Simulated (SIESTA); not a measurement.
Li2O in SIESTA: convergence with basis size

Input of the first run (basis size SZ); the others differ in this setting and in those tied to it:

The input Li2O.fdf:

```
SystemName                      Li2O
SystemLabel                     Li2O
NumberOfSpecies                 2
NumberOfAtoms                   3
%block ChemicalSpeciesLabel
  1   8 O
  2   3 Li
%endblock ChemicalSpeciesLabel

LatticeConstant                 1.0 Ang
%block LatticeVectors
     0.0000000000     2.3268543819     2.3268543819
     2.3268543819     0.0000000000     2.3268543819
     2.3268543819     2.3268543819     0.0000000000
%endblock LatticeVectors
AtomicCoordinatesFormat         Fractional
%block AtomicCoordinatesAndAtomicSpecies
    -0.0148270000     0.0070780000     0.0158070000  1  O
     0.2570830000     0.2347420000     0.2750520000  2  Li
     0.7512980000     0.7399790000     0.7535160000  2  Li
%endblock AtomicCoordinatesAndAtomicSpecies

%block kgrid.MonkhorstPack
    8   0   0  0.0
    0   8   0  0.0
    0   0   8  0.0
%endblock kgrid.MonkhorstPack
XC.Functional                   LDA
XC.Authors                      PW92
PAO.BasisSize                   SZ
PAO.EnergyShift                 0.003 Ry
Mesh.Cutoff                     800 Ry
OccupationFunction              FD
ElectronicTemperature           0.05 eV
MaxSCFIterations                120
SCF.MustConverge                false
SCF.Mixer.Method                Pulay
SCF.Mixer.Weight                0.25
SCF.Mixer.History               8
SCF.DM.Tolerance                5.0e-05
SCF.H.Tolerance                 1.0e-03 eV
WriteForces                     true
Charge.Mulliken                 end
%block PAO.Basis
  Li 2
  n=1 0 1
    2.805
  n=2 0 1
    9.500
%endblock PAO.Basis
```

Potentials or basis: PseudoDojo 0.4 standard (LDA files), SZ (energy shift 0.003 Ry).

Launch:

```bash
$ siesta Li2O.fdf > Li2O.out 2>&1
```

The cell isn't the ideal one: atoms moved at random, drawn with an rms of 0.05 Å.

The cell comes from a database or a generator and needn't be the stable form of this composition.

Hardware: 1 thread of Intel(R) Xeon(R) Platinum 8488C (Sapphire Rapids), on a shared host.

```tsv
basis size	energy less the tightest run, at zero smearing (meV/atom)	pressure (GPa)	largest force (eV/Å)	SCF cycles	CPU time (s)	peak memory (GiB)
SZ	1557.97	13.35	0.403	10	11	0.23
SZP	118.57	-6.33	0.318	8	49	0.31
DZ	289.88	-6.47	0.367	9	16	0.24
DZP	29.80	-6.37	0.318	9	64	0.33
DZDP	14.32	-6.27	0.301	9	110	0.38
TZP	18.43	-7.05	0.307	9	87	0.35
TZDP	3.60	-7.16	0.294	9	140	0.4
TZTP	0.00	-7.10	0.290	9	250	0.47
```

Against the tightest run, the pressure stays within 0.1 GPa from TZP on; the largest force stays within 0.005 eV/Å from TZDP on. Not settled before the last step: the energy (to 1 meV/atom). The tightest run that finished is the yardstick and may itself not be fully converged.

Caveat, for the tightest run too: the basis of atomic orbitals isn't converged, which shifts pressures, moduli and gaps.
